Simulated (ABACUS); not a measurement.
# CsH (Fm-3m) in ABACUS: equation of state

Aim: energy against volume of CsH in PBEsol, for its equilibrium volume and stiffness.

All numbers are computed with ABACUS 3.10.1; they aren't measurements. Logs are shortened: lines on timing, memory, paths and dates and some standing lists are left out, and cuts for length are marked.

## 1. Starting point

Symmetry: Fm-3m, No. 225, cubic system. The conventional cell has a = 6.376 Å, b = 6.376 Å, c = 6.376 Å, α = 90.00°, β = 90.00°, γ = 90.00°. Cs (site symmetry m-3m) is surrounded by 6 H at 3.19 Å. Around H (site symmetry m-3m) lie 6 Cs at 3.19 Å.

## 2. Equation of state, PBEsol, 30.46 Å³/atom (volume scaled by 0.94)

INPUT

```
INPUT_PARAMETERS
suffix              CsH
calculation         scf
basis_type          pw
pseudo_dir          ./
symmetry            1
dft_functional      pbesol
ecutwfc             73
pseudo_rcut         7
nspin               1
nbands              9
ks_solver           dav
smearing_method     fd
smearing_sigma      0.00367493
scf_thr             1e-08
scf_nmax            100
mixing_type         broyden
mixing_beta         0.7
cal_force           1
cal_stress          1
kpar                4
```

STRU

```
ATOMIC_SPECIES
Cs 132.9055 Cs.upf
H 1.0080 H.upf

LATTICE_CONSTANT
1.8897261246

LATTICE_VECTORS
0.0000000000 3.1229205146 3.1229205146
3.1229205146 0.0000000000 3.1229205146
3.1229205146 3.1229205146 0.0000000000

ATOMIC_POSITIONS
Direct

Cs
0.0
1
0.0000000000 0.0000000000 0.0000000000 1 1 1

H
0.0
1
0.5000000000 0.5000000000 0.5000000000 1 1 1
```

KPT

```
K_POINTS
0
Gamma
7 7 7 0 0 0
```

Potentials or basis: PseudoDojo NC SR 0.4.1 PBEsol standard, plane waves.

Launch:

```
$ OMP_NUM_THREADS=1 mpirun -np 4 abacus > log
```

running log:

```text
ABACUS v3.10.1

               Atomic-orbital Based Ab-initio Computation at UStc

 ------------------------------------------------------------------------------------

 READING GENERAL INFORMATION
                           global_out_dir = OUT.CsH/
                           global_in_card = INPUT
                               pseudo_dir = ./
                              orbital_dir =
                                    DSIZE = 4
                                    GSIZE = 1

 READING UNITCELL INFORMATION
                                    ntype = 2
                  lattice constant (Bohr) = 1.88973
              lattice constant (Angstrom) = 1

 READING ATOM TYPE 1
                               atom label = Cs
                      L=0, number of zeta = 1
                      L=1, number of zeta = 1
                      L=2, number of zeta = 1
             number of atom for this type = 1

 READING ATOM TYPE 2
                               atom label = H
                      L=0, number of zeta = 1
                      L=1, number of zeta = 1
                      L=2, number of zeta = 1
             number of atom for this type = 1

                        TOTAL ATOM NUMBER = 2
DIRECT COORDINATES
    atom                   x                   y                   z     mag                  vx                  vy                  vz
taud_Cs1            0.0000000000        0.0000000000        0.0000000000  0.0000        0.0000000000        0.0000000000        0.0000000000
taud_H1            0.5000000000        0.5000000000        0.5000000000  0.0000        0.0000000000        0.0000000000        0.0000000000

                          Volume (Bohr^3) = 411.064
                             Volume (A^3) = 60.9133

 Lattice vectors: (Cartesian coordinate: in unit of a_0)
                   +0            +3.12292            +3.12292
             +3.12292                  +0            +3.12292
             +3.12292            +3.12292                  +0
 Reciprocal vectors: (Cartesian coordinate: in unit of 2 pi/a_0)
            -0.160107           +0.160107           +0.160107
            +0.160107           -0.160107           +0.160107
            +0.160107           +0.160107           -0.160107
 The esolver type has been set to : ksdft_pw

                PAO radial cut off (Bohr) = 7

 Read in pseudopotential file is Cs.upf
                     pseudopotential type = NC
          exchange-correlation functional = PBESOL
                 nonlocal core correction = 1
                        valence electrons = 9
                                     lmax = 3
                           number of zeta = 3
                     number of projectors = 8
                           L of projector = 0
                           L of projector = 0
                           L of projector = 1
                           L of projector = 1
                           L of projector = 2
[... 172 lines left out ...]

                                     npwx = 4356

 Make real space PAO into reciprocal space.
       max mesh points in Pseudopotential = 701
     dq(describe PAO in reciprocal space) = 0.01
                                    max q = 1030

 number of pseudo atomic orbitals for Cs is 3
WARNING: norm of atomic wavefunction # 2 of atomic type Cs is 0.999959, renormalized
WARNING: norm of atomic wavefunction # 3 of atomic type Cs is 0.876238, renormalized

 number of pseudo atomic orbitals for H is 1
WARNING: norm of atomic wavefunction # 1 of atomic type H is 0.999699, renormalized

 -------------------------------------------
 SELF-CONSISTENT
 -------------------------------------------
                                 init_chg = atomic

 PW ALGORITHM --------------- ION=   1  ELEC=   1--------------------------------

 Density error is 0.205322663416
                          Error Threshold = 0.01
----------------------------------------------------------
     Energy           Rydberg                 eV
----------------------------------------------------------
 E_KohnSham     -47.8789842861       -651.4270007429
 E_Harris       -48.6735851567       -662.2381002193
 E_Fermi        0.3479489584         4.7340884471
----------------------------------------------------------
[... 63 lines left out ...]
 Density error is 8.13837810935e-10
                          Error Threshold = 1.76533307902e-10
----------------------------------------------------------
     Energy           Rydberg                 eV
----------------------------------------------------------
 E_KohnSham     -47.9182005032       -651.9605647495
 E_KS(sigma->0) -47.9182005032       -651.9605647495
 E_Harris       -47.9181979343       -651.9605297985
 E_band         -4.1273396125        -56.1553363105
 E_one_elec     -6.1096746400        -83.1263880299
 E_Hartree      6.0767621216         82.6785902440
 E_xc           -14.3703966178       -195.5192765225
 E_Ewald        -33.5148913669       -455.9934904409
 E_entropy(-TS) -0.0000000000        -0.0000000000
 E_descf        0.0000000000         0.0000000000
 E_exx          0.0000000000         0.0000000000
 E_Fermi        0.3523122020         4.7934534218
----------------------------------------------------------

 charge density convergence is achieved
 final etot is -651.96056475 eV
 EFERMI = 4.7934534218 eV

 STATE ENERGY(eV) AND OCCUPATIONS    NSPIN == 1
 1/5 kpoint (Cartesian) = 0.0000 0.0000 0.0000 (4285 pws)
       1       -17.7167     0.00583090
       2       -4.08018     0.00583090
       3       -4.08018     0.00583090
       4       -4.08018     0.00583090
       5        1.85581     0.00583090
       6        8.89923    1.26872e-38
       7        8.89923    1.26872e-38
       8        8.89923    1.26872e-38
       9        9.79778    1.98947e-46
[... 34 lines left out ...]
 5/5 kpoint (Cartesian) = 0.0000 0.0000 0.045745 (4356 pws)
       1       -17.6920      0.0349854
       2       -4.29682      0.0349854
       3       -4.14409      0.0349854
       4       -4.14409      0.0349854
       5        2.27166      0.0349854
       6        8.20411    8.30411e-32
       7        8.69964    4.12281e-36
       8        9.19029    2.25642e-40
       9        9.19029    2.25642e-40

------------------------------------------------------------------------------------------
 TOTAL-FORCE (eV/Angstrom)
------------------------------------------------------------------------------------------
                       Cs1         0.0000000000         0.0000000000         0.0000000000
                        H1         0.0000000000         0.0000000000         0.0000000000
------------------------------------------------------------------------------------------

----------------------------------------------------------------
 TOTAL-STRESS (KBAR)
----------------------------------------------------------------
         0.1655575263        -0.0000000000        -0.0000000000
        -0.0000000000         0.1655575263         0.0000000000
        -0.0000000000         0.0000000000         0.1655575263
----------------------------------------------------------------
 TOTAL-PRESSURE: 0.165558 KBAR

 --------------------------------------------
 !FINAL_ETOT_IS -651.9605647494659024 eV
 --------------------------------------------
```

Wall time 4.3 s (4 MPI ranks of Intel Xeon Platinum 8488C (Sapphire Rapids), shared host); peak memory 0.36 GiB.

What came out:

- Free energy: -651.9606 eV
- Pressure: 0.0 GPa
- Band gap on the k mesh: 2.34 eV, direct

Caveat: spin-orbit coupling is left out, which moves the levels of the heavy elements; an odd mesh through Γ misses points on the zone boundary, where band edges often lie.

## 3. Equation of state, PBEsol, 31.10 Å³/atom (volume scaled by 0.96)

INPUT is that of step 2.

STRU: that of step 2 with these lines changed.

```diff
@@ -8,5 +8,5 @@
 LATTICE_VECTORS
-0.0000000000 3.1229205146 3.1229205146
-3.1229205146 0.0000000000 3.1229205146
-3.1229205146 3.1229205146 0.0000000000
+0.0000000000 3.1449136372 3.1449136372
+3.1449136372 0.0000000000 3.1449136372
+3.1449136372 3.1449136372 0.0000000000
```

KPT is that of step 2.

Potentials or basis: PseudoDojo NC SR 0.4.1 PBEsol standard, plane waves.

Launch:

```
$ OMP_NUM_THREADS=1 mpirun -np 4 abacus > log
```

It took 4.5 s on 4 MPI ranks of Intel Xeon Platinum 8488C (Sapphire Rapids), shared host; peak memory 0.36 GiB.

The run converged. Its results:

```
Free energy            : -651.9599 eV
Pressure               : -0.2 GPa
Band gap on the k mesh : 2.37 eV, direct
```

Caveat: spin-orbit coupling is left out, which moves the levels of the heavy elements; an odd mesh through Γ misses points on the zone boundary, where band edges often lie.

## 4. Equation of state, PBEsol, 31.75 Å³/atom (volume scaled by 0.98)

INPUT is that of step 3.

STRU: that of step 3 with these lines changed.

```diff
@@ -8,5 +8,5 @@
 LATTICE_VECTORS
-0.0000000000 3.1449136372 3.1449136372
-3.1449136372 0.0000000000 3.1449136372
-3.1449136372 3.1449136372 0.0000000000
+0.0000000000 3.1666033822 3.1666033822
+3.1666033822 0.0000000000 3.1666033822
+3.1666033822 3.1666033822 0.0000000000
```

KPT is that of step 3.

Launch:

```
$ OMP_NUM_THREADS=1 mpirun -np 4 abacus > log
```

It took 4.4 s on 4 MPI ranks of Intel Xeon Platinum 8488C (Sapphire Rapids), shared host; peak memory 0.4 GiB.

Results (log left out):

```
Free energy            : -651.9577 eV
Pressure               : -0.4 GPa
Band gap on the k mesh : 2.39 eV, direct
```

Caveat: spin-orbit coupling is left out, which moves the levels of the heavy elements; an odd mesh through Γ misses points on the zone boundary, where band edges often lie.

## 5. Equation of state, PBEsol, 32.40 Å³/atom

INPUT is that of step 4.

STRU: that of step 4 with these lines changed.

```diff
@@ -8,5 +8,5 @@
 LATTICE_VECTORS
-0.0000000000 3.1666033822 3.1666033822
-3.1666033822 0.0000000000 3.1666033822
-3.1666033822 3.1666033822 0.0000000000
+0.0000000000 3.1880000000 3.1880000000
+3.1880000000 0.0000000000 3.1880000000
+3.1880000000 3.1880000000 0.0000000000
```

KPT is that of step 4.

Potentials or basis: PseudoDojo NC SR 0.4.1 PBEsol standard, plane waves.

Launch:

```
$ OMP_NUM_THREADS=1 mpirun -np 4 abacus > log
```

running log:

```text
ABACUS v3.10.1

               Atomic-orbital Based Ab-initio Computation at UStc

 ------------------------------------------------------------------------------------

 READING GENERAL INFORMATION
                           global_out_dir = OUT.CsH/
                           global_in_card = INPUT
                               pseudo_dir = ./
                              orbital_dir =
                                    DSIZE = 4
                                    GSIZE = 1

 READING UNITCELL INFORMATION
                                    ntype = 2
                  lattice constant (Bohr) = 1.88973
              lattice constant (Angstrom) = 1

 READING ATOM TYPE 1
                               atom label = Cs
                      L=0, number of zeta = 1
                      L=1, number of zeta = 1
                      L=2, number of zeta = 1
             number of atom for this type = 1

 READING ATOM TYPE 2
                               atom label = H
                      L=0, number of zeta = 1
                      L=1, number of zeta = 1
                      L=2, number of zeta = 1
             number of atom for this type = 1

                        TOTAL ATOM NUMBER = 2
DIRECT COORDINATES
    atom                   x                   y                   z     mag                  vx                  vy                  vz
taud_Cs1            0.0000000000        0.0000000000        0.0000000000  0.0000        0.0000000000        0.0000000000        0.0000000000
taud_H1            0.5000000000        0.5000000000        0.5000000000  0.0000        0.0000000000        0.0000000000        0.0000000000

                          Volume (Bohr^3) = 437.302
                             Volume (A^3) = 64.8014

 Lattice vectors: (Cartesian coordinate: in unit of a_0)
                   +0              +3.188              +3.188
[... 209 lines left out ...]

 -------------------------------------------
 SELF-CONSISTENT
 -------------------------------------------
                                 init_chg = atomic

 PW ALGORITHM --------------- ION=   1  ELEC=   1--------------------------------

 Density error is 0.205973303927
                          Error Threshold = 0.01
----------------------------------------------------------
     Energy           Rydberg                 eV
----------------------------------------------------------
 E_KohnSham     -47.8778688383       -651.4118242976
 E_Harris       -48.6851516051       -662.3954698238
 E_Fermi        0.1934988149         2.6326864389
----------------------------------------------------------
[... 63 lines left out ...]
 Density error is 1.16207371573e-09
                          Error Threshold = 2.95142556494e-10
----------------------------------------------------------
     Energy           Rydberg                 eV
----------------------------------------------------------
 E_KohnSham     -47.9177161332       -651.9539745579
 E_KS(sigma->0) -47.9177161332       -651.9539745579
 E_Harris       -47.9177202996       -651.9540312446
 E_band         -4.4733137356        -60.8625557460
 E_one_elec     -7.1439773467        -97.1987982975
 E_Hartree      6.4073931827         87.1770566106
 E_xc           -14.3504099509       -195.2473439681
 E_Ewald        -32.8307220183       -446.6848889029
 E_entropy(-TS) -0.0000000000        -0.0000000000
 E_descf        0.0000000000         0.0000000000
 E_exx          0.0000000000         0.0000000000
 E_Fermi        0.3229470529         4.3939200711
----------------------------------------------------------

 charge density convergence is achieved
 final etot is -651.95397456 eV
 EFERMI = 4.3939200711 eV

 STATE ENERGY(eV) AND OCCUPATIONS    NSPIN == 1
 1/5 kpoint (Cartesian) = 0.0000 0.0000 0.0000 (4645 pws)
       1       -18.1918     0.00583090
       2       -4.62423     0.00583090
       3       -4.62423     0.00583090
       4       -4.62423     0.00583090
       5        1.48551     0.00583090
       6        8.40598    8.26912e-38
       7        8.40598    8.26912e-38
       8        8.40598    8.26912e-38
       9        9.07422    1.29769e-43
[... 34 lines left out ...]
 5/5 kpoint (Cartesian) = 0.0000 0.0000 0.044811 (4625 pws)
       1       -18.1726      0.0349854
       2       -4.80234      0.0349854
       3       -4.67775      0.0349854
       4       -4.67775      0.0349854
       5        1.86292      0.0349854
       6        7.75738    2.13432e-31
       7        8.12249    1.43855e-34
       8        8.67077    2.48675e-39
       9        8.67077    2.48675e-39

------------------------------------------------------------------------------------------
 TOTAL-FORCE (eV/Angstrom)
------------------------------------------------------------------------------------------
                       Cs1         0.0000000000         0.0000000000         0.0000000000
                        H1         0.0000000000         0.0000000000         0.0000000000
------------------------------------------------------------------------------------------

----------------------------------------------------------------
 TOTAL-STRESS (KBAR)
----------------------------------------------------------------
        -5.4404283924         0.0000000000        -0.0000000000
         0.0000000000        -5.4404283924        -0.0000000000
         0.0000000000        -0.0000000000        -5.4404283924
----------------------------------------------------------------
 TOTAL-PRESSURE: -5.440428 KBAR

 --------------------------------------------
 !FINAL_ETOT_IS -651.9539745578807697 eV
 --------------------------------------------
```

It took 4.5 s on 4 MPI ranks of Intel Xeon Platinum 8488C (Sapphire Rapids), shared host; peak memory 0.4 GiB.

What came out:

| Quantity | Value |
| --- | --- |
| Free energy | -651.9540 eV |
| Pressure | -0.5 GPa |
| Band gap on the k mesh | 2.41 eV, direct |

Caveat: spin-orbit coupling is left out, which moves the levels of the heavy elements; an odd mesh through Γ misses points on the zone boundary, where band edges often lie.

## 6. Equation of state, PBEsol, 33.05 Å³/atom (volume scaled by 1.02)

INPUT is that of step 5.

STRU: that of step 5 with these lines changed.

```diff
@@ -8,5 +8,5 @@
 LATTICE_VECTORS
-0.0000000000 3.1880000000 3.1880000000
-3.1880000000 0.0000000000 3.1880000000
-3.1880000000 3.1880000000 0.0000000000
+0.0000000000 3.2091131981 3.2091131981
+3.2091131981 0.0000000000 3.2091131981
+3.2091131981 3.2091131981 0.0000000000
```

KPT is that of step 5.

Potentials or basis: PseudoDojo NC SR 0.4.1 PBEsol standard, plane waves.

Launch:

```
$ OMP_NUM_THREADS=1 mpirun -np 4 abacus > log
```

Run time: 4.6 s. Hardware: 4 MPI ranks of Intel Xeon Platinum 8488C (Sapphire Rapids), shared host; peak memory 0.4 GiB.

It converged, with:

```yaml
Free_energy: -651.9490 eV
Pressure: -0.7 GPa
Band_gap_on_the_k_mesh: 2.43 eV, direct
```

Caveat: spin-orbit coupling is left out, which moves the levels of the heavy elements; an odd mesh through Γ misses points on the zone boundary, where band edges often lie.

## 7. Equation of state, PBEsol, 33.70 Å³/atom (volume scaled by 1.04)

INPUT is that of step 6.

STRU: that of step 6 with these lines changed.

```diff
@@ -8,5 +8,5 @@
 LATTICE_VECTORS
-0.0000000000 3.2091131981 3.2091131981
-3.2091131981 0.0000000000 3.2091131981
-3.2091131981 3.2091131981 0.0000000000
+0.0000000000 3.2299521794 3.2299521794
+3.2299521794 0.0000000000 3.2299521794
+3.2299521794 3.2299521794 0.0000000000
```

KPT is that of step 6.

Launch:

```
$ OMP_NUM_THREADS=1 mpirun -np 4 abacus > log
```

Run time: 4.8 s. Hardware: 4 MPI ranks of Intel Xeon Platinum 8488C (Sapphire Rapids), shared host; peak memory 0.4 GiB.

It converged, with:

```
Free energy            : -651.9428 eV
Pressure               : -0.8 GPa
Band gap on the k mesh : 2.45 eV, direct
```

Caveat: spin-orbit coupling is left out, which moves the levels of the heavy elements; an odd mesh through Γ misses points on the zone boundary, where band edges often lie.

## 8. Equation of state, PBEsol, 34.34 Å³/atom (volume scaled by 1.06)

INPUT is that of step 7.

STRU: that of step 7 with these lines changed.

```diff
@@ -8,5 +8,5 @@
 LATTICE_VECTORS
-0.0000000000 3.2299521794 3.2299521794
-3.2299521794 0.0000000000 3.2299521794
-3.2299521794 3.2299521794 0.0000000000
+0.0000000000 3.2505256779 3.2505256779
+3.2505256779 0.0000000000 3.2505256779
+3.2505256779 3.2505256779 0.0000000000
```

KPT is that of step 7.

Launch:

```
$ OMP_NUM_THREADS=1 mpirun -np 4 abacus > log
```

It took 4.5 s on 4 MPI ranks of Intel Xeon Platinum 8488C (Sapphire Rapids), shared host; peak memory 0.4 GiB.

Results (log left out):

- Free energy: -651.9356 eV
- Pressure: -1.0 GPa
- Band gap on the k mesh: 2.46 eV, direct

Caveat: spin-orbit coupling is left out, which moves the levels of the heavy elements; an odd mesh through Γ misses points on the zone boundary, where band edges often lie.

## 9. Equation of state, PBEsol

Potentials or basis: PseudoDojo NC SR 0.4.1 PBEsol standard, plane waves.

No new run: the results of the series are fitted here.

Results:

* Equilibrium volume: 30.53 Å³/atom (rough: see the caveat)
* Bulk modulus: 10.1 GPa (rough)

Energy against volume, from the lowest point:
```tsv
volume (Å³/atom)	energy (meV/atom)
30.457	0.00
31.105	0.33
31.753	1.45
32.401	3.30
33.049	5.79
33.697	8.86
34.345	12.47
```

Caveat: the minimum lies near or beyond the end of the volumes run. Spin-orbit coupling is left out, which matters for the levels of Cs.
